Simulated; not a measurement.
# TiP (P6_3/mmc): equation of state

How stiff is TiP in PBE, and what volume does it want? The cell is scaled to several volumes.

Program: an electronic-structure code. These are calculated values, not measurements. Logs are shortened: lines on timing, memory, paths and dates and some standing lists are left out, and cuts for length are marked.

## Step 1: Starting point

Symmetry: P6_3/mmc, No. 194, hexagonal system. The conventional cell has a = 4.234 Å, b = 4.234 Å, c = 4.871 Å, α = 90.00°, β = 90.00°, γ = 120.00°. Ti (site symmetry -6m2) is surrounded by 5 P at 2.44 Å. Around P (site symmetry -6m2) lie 5 Ti at 2.44 Å.

The cell comes from a database or a generator and needn't be the stable form of this composition.

## Step 2: Single point, PBE, 17.77 Å³/atom (volume scaled by 0.94)

Contents of input.yaml:

```yaml
crystal:
  lattice:
    - [4.1474795839, 0.0, 0.0]
    - [-2.0737397919, 3.5918226813, 0.0]
    - [0.0, 0.0, 4.771489487]
  atoms:
    - { symbol: Ti, position: [0.3333333333, 0.6666666667, 0.25] }
    - { symbol: Ti, position: [0.6666666667, 0.3333333333, 0.75] }
    - { symbol: P, position: [0.6666666667, 0.3333333333, 0.25] }
    - { symbol: P, position: [0.3333333333, 0.6666666667, 0.75] }
hamiltonian:
  xc: pbe
  pseudopotentials: { kind: paw }
kpoints:
  mp_grid: { grid: [7, 7, 6] }
scf:
  occupations: { method: fermi_dirac, width: 0.05 }
output:
  forces: true
  stress: true
  eigenvalues: true
  write_density: true
  write_potential: true
  elf: true
  volumetric_format: npy
```

Potentials or basis: built-in PAW.

The run is started by

```sh
> dft run input.yaml --threads 2 --pin off --max-ram 5120MiB --backend cpu --events-out ev --progress --plain --runs-dir out
```

The log of the run:

```text
Warning: RAYON_NUM_THREADS=2 ignored (pool sized by the plan → 2); use --threads N
Engine: dft, x86_64-unknown-linux-gnu
Pseudopotentials: kind: paw
Pseudopotential: Ti, paw, valence charge 12, recommended cutoff 420 eV (normal), Ti.paw
Pseudopotential: P, paw, valence charge 5, recommended cutoff 420 eV (normal), P.paw
Functional definition: PBE
  parameter kappa = 0.804
  parameter beta = 0.06672455060314922
  exchange = pbe_x(kappa = kappa, mu = beta*pi^2/3)
  correlation = pbe_c(beta = beta)
Crystal: 4 atoms, lattice volume = 71.081 Å³
Basis set: ecut = 420 eV, 1353 PW (Γ), exchange–correlation on 60×60×64 points (8 copies of the dense FFT grid, shifted against one another)
Bands: 21, of which v1, the nominal top of the filled ones, is band 17 counted from 1 (16 counted from 0)
Symmetry: 24 space group operations
Space group: P63/mmc (ITA 194), of the structure as read, at distance tolerance 4.1e-5 Å
k-points: 32 of 294
Non-local potential: Ti, projectors of the file, l = 0: 3, l = 1: 2, l = 2: 3, l = 3: 1
Non-local potential: P, projectors of the file, l = 0: 2, l = 1: 2, l = 2: 2
PAW form: soft (Blöchl's): semilocal exchange-correlation on the pseudo side does not see the compensation charge
PAW one-centre angular grid: Ti, 590 points (default); XC on 64 Gauss nodes
PAW one-centre angular grid: P, 110 points (default); XC on 64 Gauss nodes
Initial density: superposition of atomic densities (neutral atoms: chi_scale 0, normalization atom), corrected by the library's trained network
Initial wavefunctions: pseudopotential atomic-orbital guess
Functional: x = pbe(κ = 0.804, μ = 0.2195149727645171), c = pbe(β = 0.06672455060314922)
SCF iter   1: F=—  HF=-6514.338358 eV  |F-HF|=—  |Δ(HF+E_count)|=         —  Δρ=5.02e-3  dr2=1.41e-2  ethr=1.77e-3  ⟨swp⟩=6.3  Hψ=3445  notcnv=0
preconditioner: auto → Kerker (q_TF=auto, 2.413 Å⁻¹)  [metal: Δε(μ)=0.042 eV  Ē_g=5.833 eV  σ=0.050 eV  W_gap=0.20  n_scr=20 (ndim 8)  ℏωp=18.7 eV  f_vac=0.007  D(μ)=3.56/eV (n_scr^D=22)]
SCF iter   2: F=—  HF=-6514.336977 eV  |F-HF|=—  |Δ(HF+E_count)|=   1.38e-3  Δρ=2.37e-3  dr2=2.52e-3  ethr=4.14e-5  ⟨swp⟩=2.0  Hψ=1090  notcnv=0
SCF iter   3: F=—  HF=-6514.337533 eV  |F-HF|=—  |Δ(HF+E_count)|=   5.56e-4  Δρ=6.59e-4  dr2=2.43e-4  ethr=7.41e-6  ⟨swp⟩=2.2  Hψ=932  notcnv=0
SCF iter   4: F=—  HF=-6514.337687 eV  |F-HF|=—  |Δ(HF+E_count)|=   1.55e-4  Δρ=1.42e-4  dr2=1.12e-5  ethr=7.14e-7  ⟨swp⟩=2.0  Hψ=921  notcnv=0
SCF iter   5: F=—  HF=-6514.337737 eV  |F-HF|=—  |Δ(HF+E_count)|=   5.03e-5  Δρ=2.94e-5  dr2=4.40e-7  ethr=3.29e-8  ⟨swp⟩=2.0  Hψ=976  notcnv=0
SCF iter   6: F=-6514.337738 eV  HF=-6514.337738 eV  |F-HF|=4.84e-8  |Δ(HF+E_count)|=   1.08e-6  Δρ=7.20e-6  dr2=5.29e-8  ethr=2.94e-10  ⟨swp⟩=11.1  Hψ=4988  notcnv=0
SCF 1 converged in 6 iterations: F = -6514.337738 eV  dr2 = 5.29e-8
SCF converged after 6 iterations
Free energy (F): -6514.337738 eV
Harris-Foulkes:  -6514.337738 eV  (|F-HF|=4.84e-8)
Internal energy: -6514.310013 eV  (E = F + TS)
E sigma→0 (E₀):  -6514.323876 eV
Entropy (-TS):   -0.027725 eV (-6.931 meV/atom)
Fermi energy:    10.535011 eV
--- Per-component energies (eV) ---
  E_band       = -355.885992
  E_kinetic    = 695.434415
  E_local      = -2292.992821  (includes V_loc(G=0)·N_el)
  E_nonlocal   = 85.459294
  E_hartree    = 942.785196
  E_xc         = -322.109046
  E_vxc        = -370.945837  (∫ρ·V_xc dr)
  E_paw        = -3235.156120  (= ΣΔE_a)
  E_vpaw       = -358.412952  (= ΣTr[D̂ρ^β])
  E_aug_tail   = 0.000276  (compensation charges beyond the density's cutoff)
  E_ewald      = -2387.731207
  E_smearing   = -0.027725  (= −TS)
  E_closure    = 0.000000  (closes the sum)
  Σ components = -6514.337738   (vs F -6514.337738, Δ=0.00e0)
--- Forces (eV/Å), atoms counted from 1 ---
  atom   1  Ti     0.00000000     0.00000000     0.00000000
  atom   2  Ti    -0.00000000    -0.00000000     0.00000000
  atom   3  P      0.00000000     0.00000000     0.00000000
  atom   4  P     -0.00000000    -0.00000000     0.00000000
  max |Σ_I F_I| component: 1.16e-18 eV/Å
--- Stress (GPa, compression-positive) ---
        7.009253      -0.000000       0.000000
       -0.000000       7.009253       0.000000
        0.000000       0.000000       8.188054
  P = ⅓ Tr σ = 7.4022 GPa (74.022 kbar)
--- Band table (eV; the first three rows and the last of 32) ---
  k-point 0: bands = ["-46.5339", "-46.5121", "-22.8849", "-22.8849", "-22.8844", "-22.8288", "-22.8288", "-22.7470", "-1.7414", "0.5057", "6.3301", "6.9599", "6.9599", "7.5633", "7.5633", "9.9110", "9.9110", "10.4875", "11.3363", "11.9987", "11.9987"]
  k-point 1: bands = ["-46.5324", "-46.5136", "-22.8811", "-22.8811", "-22.8768", "-22.8325", "-22.8325", "-22.7578", "-1.5683", "0.4341", "6.1462", "6.9284", "6.9284", "7.3946", "7.3946", "9.3251", "10.2551", "10.2551", "12.0002", "12.0971", "12.0971"]
  k-point 2: bands = ["-46.5284", "-46.5175", "-22.8708", "-22.8708", "-22.8547", "-22.8428", "-22.8428", "-22.7861", "-1.0906", "0.1312", "6.0647", "6.8856", "6.8856", "7.1102", "7.1102", "7.7969", "11.0081", "11.0081", "12.1528", "12.1528", "12.6899"]
  k-point 31: bands = ["-46.5220", "-46.5220", "-22.9178", "-22.9178", "-22.8667", "-22.8667", "-22.7755", "-22.7755", "0.3491", "0.3491", "5.1707", "5.1707", "6.8235", "6.8235", "7.9374", "7.9374", "10.3421", "10.3421", "11.9158", "11.9158", "12.5536"]
```

It took 1.7 s on 2 threads of Intel Xeon Platinum 8259CL at 2.50GHz (Skylake/Cascade Lake), shared host; peak memory 0.4 GiB.

Results:

* Free energy: -6514.3377 eV
* Pressure: 7.4 GPa
* Band gap on the k mesh: none (metal or under the smearing width)

## Step 3: Single point, PBE, 18.15 Å³/atom (volume scaled by 0.96)

input.yaml, as its differences from that of step 2:

```diff
@@ -2,5 +2,5 @@
   lattice:
-    - [4.1474795839, 0.0, 0.0]
-    - [-2.0737397919, 3.5918226813, 0.0]
-    - [0.0, 0.0, 4.771489487]
+    - [4.1766881489, 0.0, 0.0]
+    - [-2.0883440744, 3.6171180406, 0.0]
+    - [0.0, 0.0, 4.8050926328]
   atoms:
@@ -21,5 +21 @@
   eigenvalues: true
-  write_density: true
-  write_potential: true
-  elf: true
-  volumetric_format: npy
```

Potentials or basis: built-in PAW.

The run is started by

```sh
> dft run input.yaml --threads 2 --pin off --max-ram 5120MiB --backend cpu --events-out ev --progress --plain --runs-dir out
```

Run time: 1.4 s. Hardware: 2 threads of Intel Xeon Platinum 8259CL at 2.50GHz (Skylake/Cascade Lake), shared host; peak memory 0.42 GiB.

It converged, with:

| Property | Result |
| --- | --- |
| Free energy | -6514.3946 eV |
| Pressure | 4.7 GPa |
| Band gap on the k mesh | none (metal or under the smearing width) |

## Step 4: Single point, PBE, 18.53 Å³/atom (volume scaled by 0.98)

input.yaml, as its differences from that of step 3:

```diff
@@ -2,5 +2,5 @@
   lattice:
-    - [4.1766881489, 0.0, 0.0]
-    - [-2.0883440744, 3.6171180406, 0.0]
-    - [0.0, 0.0, 4.8050926328]
+    - [4.205493805, 0.0, 0.0]
+    - [-2.1027469025, 3.6420644706, 0.0]
+    - [0.0, 0.0, 4.8382322499]
   atoms:
```

The run is started by

```sh
> dft run input.yaml --threads 2 --pin off --max-ram 5120MiB --backend cpu --events-out ev --progress --plain --runs-dir out
```

Wall time 1.5 s (2 threads of Intel Xeon Platinum 8259CL at 2.50GHz (Skylake/Cascade Lake), shared host); peak memory 0.39 GiB.

It converged, with:

* Free energy: -6514.4272 eV
* Pressure: 2.2 GPa
* Band gap on the k mesh: none (metal or under the smearing width)

## Step 5: Single point, PBE, 18.90 Å³/atom

input.yaml, as its differences from that of step 4:

```diff
@@ -2,5 +2,5 @@
   lattice:
-    - [4.205493805, 0.0, 0.0]
-    - [-2.1027469025, 3.6420644706, 0.0]
-    - [0.0, 0.0, 4.8382322499]
+    - [4.2339101657, 0.0, 0.0]
+    - [-2.1169550828, 3.6666737608, 0.0]
+    - [0.0, 0.0, 4.870924]
   atoms:
```

The run is started by

```sh
> dft run input.yaml --threads 2 --pin off --max-ram 5120MiB --backend cpu --events-out ev --progress --plain --runs-dir out
```

Wall time 1.6 s (2 threads of Intel Xeon Platinum 8259CL at 2.50GHz (Skylake/Cascade Lake), shared host); peak memory 0.43 GiB.

The run converged. Its results:

```yaml
Free_energy: -6514.4378 eV
Pressure: 0.0 GPa
Band_gap_on_the_k_mesh: none (metal or under the smearing width)
```

## Step 6: Single point, PBE, 19.28 Å³/atom (volume scaled by 1.02)

input.yaml, as its differences from that of step 5:

```diff
@@ -2,5 +2,5 @@
   lattice:
-    - [4.2339101657, 0.0, 0.0]
-    - [-2.1169550828, 3.6666737608, 0.0]
-    - [0.0, 0.0, 4.870924]
+    - [4.261950123, 0.0, 0.0]
+    - [-2.1309750615, 3.6909570762, 0.0]
+    - [0.0, 0.0, 4.9031827149]
   atoms:
```

Potentials or basis: built-in PAW.

The run is started by

```sh
> dft run input.yaml --threads 2 --pin off --max-ram 5120MiB --backend cpu --events-out ev --progress --plain --runs-dir out
```

Wall time 1.6 s (2 threads of Intel Xeon Platinum 8259CL at 2.50GHz (Skylake/Cascade Lake), shared host); peak memory 0.42 GiB.

The run converged. Its results:

| Item | Value |
| --- | --- |
| Free energy | -6514.4285 eV |
| Pressure | -2.0 GPa |
| Band gap on the k mesh | none (metal or under the smearing width) |

## Step 7: Single point, PBE, 19.66 Å³/atom (volume scaled by 1.04)

input.yaml, as its differences from that of step 6:

```diff
@@ -2,5 +2,5 @@
   lattice:
-    - [4.261950123, 0.0, 0.0]
-    - [-2.1309750615, 3.6909570762, 0.0]
-    - [0.0, 0.0, 4.9031827149]
+    - [4.2896258993, 0.0, 0.0]
+    - [-2.1448129496, 3.7149250015, 0.0]
+    - [0.0, 0.0, 4.9350224559]
   atoms:
```

The run is started by

```sh
> dft run input.yaml --threads 2 --pin off --max-ram 5120MiB --backend cpu --events-out ev --progress --plain --runs-dir out
```

Run time: 1.7 s. Hardware: 2 threads of Intel Xeon Platinum 8259CL at 2.50GHz (Skylake/Cascade Lake), shared host; peak memory 0.43 GiB.

Results (log left out):

| Item | Value |
| --- | --- |
| Free energy | -6514.4012 eV |
| Pressure | -3.8 GPa |
| Band gap on the k mesh | none (metal or under the smearing width) |

## Step 8: Single point, PBE, 20.04 Å³/atom (volume scaled by 1.06)

input.yaml, as its differences from that of step 7:

```diff
@@ -2,5 +2,5 @@
   lattice:
-    - [4.2896258993, 0.0, 0.0]
-    - [-2.1448129496, 3.7149250015, 0.0]
-    - [0.0, 0.0, 4.9350224559]
+    - [4.3169490939, 0.0, 0.0]
+    - [-2.1584745469, 3.7385875822, 0.0]
+    - [0.0, 0.0, 4.9664565674]
   atoms:
@@ -21 +21,5 @@
   eigenvalues: true
+  write_density: true
+  write_potential: true
+  elf: true
+  volumetric_format: npy
```

The run is started by

```sh
> dft run input.yaml --threads 2 --pin off --max-ram 5120MiB --backend cpu --events-out ev --progress --plain --runs-dir out
```

Wall time 2.1 s (2 threads of Intel Xeon Platinum 8259CL at 2.50GHz (Skylake/Cascade Lake), shared host); peak memory 0.43 GiB.

The run converged. Its results:

- Free energy: -6514.3576 eV
- Pressure: -5.4 GPa
- Band gap on the k mesh: none (metal or under the smearing width)

## Step 9: Equation of state, PBE

Potentials or basis: built-in PAW.

No new run: the results of the series are fitted here.

What came out:

```yaml
Equilibrium_volume: 18.91 Å³/atom
Bulk_modulus_at_fixed_shape_and_positions: 105 GPa
Pressure_derivative_of_the_bulk_modulus: 4.0
```

Energy against volume, from the lowest point:
```csv
volume (Å³/atom),energy (meV/atom)
17.770,25.01
18.148,10.79
18.526,2.65
18.905,0.00
19.283,2.33
19.661,9.15
20.039,20.04
```

Caveat: the cell was scaled at fixed shape and fractional positions, which overstates the stiffness of a crystal with free parameters, most of all of layers and chains.
